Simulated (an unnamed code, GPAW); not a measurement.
# Zr₂Se₃S₃ with GLLB-SC from a Python script

These are simulated results from GPAW 26.7.0, not measurements. The cell began as a database structure and was relaxed with r2SCAN+rVV10 in plane waves (unnamed code). It may be hypothetical. All runs are without spin polarisation.

It is monoclinic, Pm (No. 6); a = 5.349 Å, b = 3.710 Å, c = 9.329 Å, β = 97.8° in the conventional setting, 22.93 Å³ an atom. Zr is surrounded by 2 S at 2.61 Å and 6 Se at 2.74–2.85 Å; Zr is surrounded by 4 S at 2.61–2.62 Å and 4 Se at 2.73–2.84 Å; Se is surrounded by 1 S at 2.22 Å and 2 Zr at 2.74 Å; Se is surrounded by 4 Zr at 2.73–2.85 Å; Se is surrounded by 4 Zr at 2.74–2.84 Å; S is surrounded by 1 S at 2.08 Å and 2 Zr at 2.62 Å; S is surrounded by 1 Se at 2.22 Å and 2 Zr at 2.61 Å; S is surrounded by 1 S at 2.08 Å and 2 Zr at 2.61 Å.

GLLB-SC is a model potential. Its fundamental gap is the Kohn-Sham gap plus a derivative discontinuity, which the script evaluates at the band edges among the listed k points. Its total energy isn't variational and serves nothing here.

The script, run.py:

```python
import json
from ase import Atoms
from gpaw import GPAW, PW, FermiDirac

atoms = Atoms(['Zr', 'Zr', 'Se', 'Se', 'Se', 'S', 'S', 'S'],
              cell=[[5.34889283, 0.0, -0.06872103], [0.0, 3.70993521, 0.0], [-1.14572127, 0.0, 9.25805031]],
              scaled_positions=[[0.713237077, 0.5, 0.34054404], [0.286772256, 0.0, 0.662260887], [0.462242646, 0.0, 0.1576336], [0.236899346, 0.5, 0.444813329], [0.762300757, 0.0, 0.558487858], [0.135202536, 0.5, 0.829507531], [0.88104508, 0.0, 0.181327411], [0.522300301, 0.5, 0.825426345]],
              pbc=True)
calc = GPAW(mode=PW(400), xc='GLLBSC', kpts={'size': (4, 4, 2), 'gamma': True},
            occupations=FermiDirac(0.02), maxiter=100, legacy_gpaw=True, txt='gpaw.txt')
atoms.calc = calc
res = {'energy': atoms.get_potential_energy(force_consistent=True)}
res['electrons'] = calc.get_number_of_electrons()
res['k'] = calc.get_ibz_k_points().tolist()
res['levels'] = [calc.get_eigenvalues(kpt=i).tolist() for i in range(len(res['k']))]
points = [[0.0, 0.0, 0.0], [0.0, 0.5, 0.0], [0.0, 0.5, 0.5], [0.0, 0.0, 0.5], [-0.5, 0.0, 0.5], [-0.5, 0.5, 0.5], [-0.5, 0.5, 0.0], [-0.5, 0.0, 0.0]]
bands = calc.fixed_density(kpts=points, symmetry='off', nbands=round(res['electrons']) // 2 + 6, convergence={'bands': -2}, txt='bands.txt')
res['points'] = [bands.get_eigenvalues(kpt=i).tolist() for i in range(len(points))]
homo, lumo = bands.get_homo_lumo()
potential = calc.hamiltonian.xc.response.calculate_discontinuity_potential(homo, lumo)
res['discontinuity'] = bands.hamiltonian.xc.response.calculate_discontinuity(potential)
json.dump(res, open('results.json', 'w'))
print('free energy (eV):', round(res['energy'], 5))
```

Command: `python run.py`.

The log gpaw.txt, trimmed of paths, versions and times, then the last line on the terminal. An iter line gives the energy in eV and the logarithms of the changes of orbitals (plane waves alone) and density (c: converged):

```
___ ___ ___ _ _ _
 |   |   |_  | | | |

 | | | | | . | | | |

 |__ |  _|___|_____|  26.7.0
 |___|_|

Input parameters:
  kpts: {gamma: True,
         size: (4, 4, 2)}
  maxiter: 100
  mode: {ecut: 400.0,
         name: pw}
  occupations: {fixmagmom: False,
                name: fermi-dirac,
                width: 0.02}
  xc: GLLBSC

System changes: positions, numbers, cell, pbc, initial_charges, initial_magmoms

Initialize ...

species:
  Zr:
    name:    Zirconium
    Z:       40.0
    valence: 12
    core:    28
    charge:  0.0  # [|e|]
    compensation charges:
      type: gauss
      rc: 0.40  # [Å]
      lmax: 2
    cutoffs:
      filter: 2.39  # [Å]
      core: 1.59  # [Å]
    projectors
    | kind |    occ | energy [eV] | rcut [Å] |

    |------|--------|-------------|----------|

    |   4s |  2.000 |     -54.225 |    1.323 |

    |   5s |  2.000 |      -5.327 |    1.323 |

    |   4p |  6.000 |     -32.363 |    1.334 |

    |   5p |  0.000 |      -2.090 |    1.334 |

    |   4d |  2.000 |      -4.018 |    1.244 |

    |    d |        |      23.193 |    1.244 |

    Using partial waves for Zr as LCAO basis

  Se:
    name:    Selenium
    Z:       34.0
    valence: 6
    core:    28
    charge:  0.0  # [|e|]
    compensation charges:
      type: gauss
      rc: 0.27  # [Å]
      lmax: 2
    cutoffs:
      filter: 1.77  # [Å]
      core: 2.61  # [Å]
    projectors
    | kind |    occ | energy [eV] | rcut [Å] |

    |------|--------|-------------|----------|

    |   4s |  2.000 |     -19.929 |    0.847 |

    |   4p |  4.000 |      -9.440 |    1.005 |

    |    s |        |       7.282 |    0.847 |

    |    p |        |      17.771 |    1.005 |

    |    d |        |       0.000 |    0.847 |

    Using partial waves for Se as LCAO basis

  S:
    name:    Sulfur
    Z:       16.0
    valence: 6
    core:    10
    charge:  0.0  # [|e|]
    compensation charges:
      type: gauss
      rc: 0.24  # [Å]
      lmax: 2
    cutoffs:
      filter: 1.77  # [Å]
      core: 1.66  # [Å]
    projectors
    | kind |    occ | energy [eV] | rcut [Å] |

    |------|--------|-------------|----------|

    |   3s |  2.000 |     -20.260 |    0.974 |

    |   3p |  4.000 |     -10.120 |    0.979 |

    |    s |        |       6.952 |    0.974 |

    |    p |        |      17.091 |    0.979 |

    |    d |        |       0.000 |    0.900 |

    Using partial waves for S as LCAO basis

Reference energy: -426367.022867  # eV

Spin-paired calculation

Convergence criteria:
 Maximum [total energy] change in last 3 cyles: 0.0005 eV / valence electron
 Maximum integral of absolute [dens]ity change: 0.0001 electrons / valence electron
 Maximum integral of absolute [eigenst]ate change: 4e-08 eV^2 / valence electron
 Maximum number of scf [iter]ations: 100
 (Square brackets indicate name in SCF output, whereas a 'c' in
 the SCF output indicates the quantity has converged.)

Symmetries present (total): 2

  ( 1  0  0)  ( 1  0  0)
  ( 0  1  0)  ( 0 -1  0)
  ( 0  0  1)  ( 0  0  1)

32 k-points: 4 x 4 x 2 Monkhorst-Pack grid + [1/8,1/8,1/4]
18 k-points in the irreducible part of the Brillouin zone
       k-points in crystal coordinates                weights
   0:     0.00000000    0.00000000    0.00000000          1/32
   1:     0.00000000    0.00000000    0.50000000          1/32
   2:     0.00000000    0.25000000    0.00000000          2/32
   3:     0.00000000    0.25000000    0.50000000          2/32
   4:     0.00000000    0.50000000    0.00000000          1/32
   5:     0.00000000    0.50000000    0.50000000          1/32
   6:     0.25000000    0.00000000    0.00000000          2/32
   7:     0.25000000    0.00000000    0.50000000          2/32
   8:     0.25000000    0.25000000    0.00000000          4/32
   9:     0.25000000    0.25000000    0.50000000          4/32
          ...
  17:     0.50000000    0.50000000    0.50000000          1/32

Wave functions: Plane wave expansion
  Cutoff energy: 400.000 eV
  Number of coefficients (min, max): 3294, 3356
  Pulay-stress correction: 0.000000 eV/Ang^3 (de/decut=0.000000)
  Using FFTW library
  ScaLapack parameters: grid=1x1, blocksize=None
  Wavefunction extrapolation:
    Improved wavefunction reuse through dual PAW basis

Occupation numbers: Fermi-Dirac:
  width: 0.0200  # eV

Eigensolver
   Davidson(niter=2)

Densities:
  Coarse grid: 25*18*45 grid
  Fine grid: 50*36*90 grid
  Total Charge: 0.000000

Density mixing:
  Method: separate
  Backend: msr1
  Linear mixing parameter: 0.05
  old densities: 10
  Width of damping distribution: 1.1
  Damping of long wavelength oscillations: 20

Hamiltonian:
  XC and Coulomb potentials evaluated on a 50*36*90 grid
  Using the GLLBSC Exchange-Correlation functional
  External potential:
    NoExternalPotential

XC parameters: GLLBSC functional being used consists of
  -----------------------------------------------------------------------
  | Weight | Module     | Description                                   |

  -----------------------------------------------------------------------
  |  1.000 | SCREENING  | GGA_X_PBE_SOL with 2 nearest neighbor stencil |

  |  1.000 | RESPONSE   | eps=0.0500 eV                                 |

  |  1.000 | XC         | GGA_C_PBE_SOL with 2 nearest neighbor stencil |

  -----------------------------------------------------------------------

Total number of cores used: 1

Number of atoms: 8
Number of atomic orbitals: 50
Number of bands in calculation: 40
Number of valence electrons: 60
Bands to converge: occupied

... initialized

Initializing position-dependent things.

Density initialized from atomic densities
Creating initial wave functions:
  40 bands from LCAO basis set
Positions:
   0 Zr     3.424860    1.854968    3.103759    ( 0.0000,  0.0000,  0.0000)
   1 Zr     0.775148    0.000000    6.111537    ( 0.0000,  0.0000,  0.0000)
   2 Se     2.291882    0.000000    1.427614    ( 0.0000,  0.0000,  0.0000)
   3 Se     0.757517    1.854968    4.101824    ( 0.0000,  0.0000,  0.0000)
   4 Se     3.437594    0.000000    5.118123    ( 0.0000,  0.0000,  0.0000)
   5 S     -0.227201    1.854968    7.670331    ( 0.0000,  0.0000,  0.0000)
   6 S      4.504865    0.000000    1.618192    ( 0.0000,  0.0000,  0.0000)
   7 S      1.848020    1.854968    7.605946    ( 0.0000,  0.0000,  0.0000)

Unit cell:
           periodic     x           y           z      points  spacing
  1. axis:    yes    5.348893    0.000000   -0.068721    25     0.2120
  2. axis:    yes    0.000000    3.709935    0.000000    18     0.2061
  3. axis:    yes   -1.145721    0.000000    9.258050    45     0.2054

  Lengths:   5.349334   3.709935   9.328675
  Angles:   90.000000  97.790796  90.000000

Effective grid spacing dv^(1/3) = 0.2085

iter:   1   -53.800903
iter:   2   -54.222913   -0.65  -1.05
iter:   3   -64.014970   -0.15  -1.02
iter:   4   -51.604146   -0.18  -0.94
iter:   5   -50.731393   -1.01  -1.26
iter:   6   -50.130856   -1.71  -1.34
iter:   7   -49.910642   -2.13  -1.39
iter:   8   -49.439988   -1.91  -1.42
iter:   9   -49.477801   -2.60  -1.75
iter:  10   -49.579054   -2.77  -2.13
iter:  11   -49.567280   -3.29  -2.49
iter:  12   -49.556162c  -3.95  -2.70
iter:  13   -49.569076c  -4.64  -2.80
iter:  14   -49.575183c  -5.19  -3.39
iter:  15   -49.569166c  -5.83  -3.62
iter:  16   -49.569605c  -6.44  -4.04c
iter:  17   -49.570880c  -6.83  -4.25c
iter:  18   -49.570839c  -7.47c -4.56c

Converged after 18 iterations.

Energy contributions relative to reference atoms: (reference = -426367.022867)

Kinetic:       +162.972249
Potential:     -159.193410
External:        +0.000000
XC:             -54.536415
Entropy (-ST):   -0.000000
Local:           +1.186736
SIC:             +0.000000
--------------------------
Free energy:    -49.570839
Extrapolated:   -49.570839

GLLBSC response reference energy: 5.12651 eV (from HOMO)

Showing only first 2 kpts
 Kpt  Band  Eigenvalues  Occupancy
  0    28      4.92433    2.00000
  0    29      5.12629    2.00000
  0    30      6.18707    0.00000
  0    31      6.65196    0.00000

  1    28      4.91176    2.00000
  1    29      5.06296    2.00000
  1    30      6.09877    0.00000
  1    31      6.73166    0.00000

Fermi level: 5.66699

Gap: 0.972 eV
Transition (v -> c):
  (s=0, k=0, n=29, [0.00, 0.00, 0.00]) -> (s=0, k=1, n=30, [0.00, 0.00, 0.50])
Direct/indirect transitions are different
Direct gap: 1.036 eV
Transition at: (s=0, k=1, n=29, [0.00, 0.00, 0.50])

free energy (eV): -49.57084
```

The gap in the log is over the mesh alone; results.json adds the listed points. GLLB-SC gives a gap of 1.36 eV (0.972 eV Kohn-Sham over the listed points plus 0.384 eV discontinuity). On the same cell, plane-wave PBE (unnamed code, 6×8×4 k points and the special points) gives a gap of 0.55 eV and r2SCAN a gap of 0.90 eV; on shared hosts these took about 75 and 140 core-seconds on the 8-atom cell. Semilocal gaps usually lie below measured ones.

The runs are scalar-relativistic, without spin-orbit coupling.
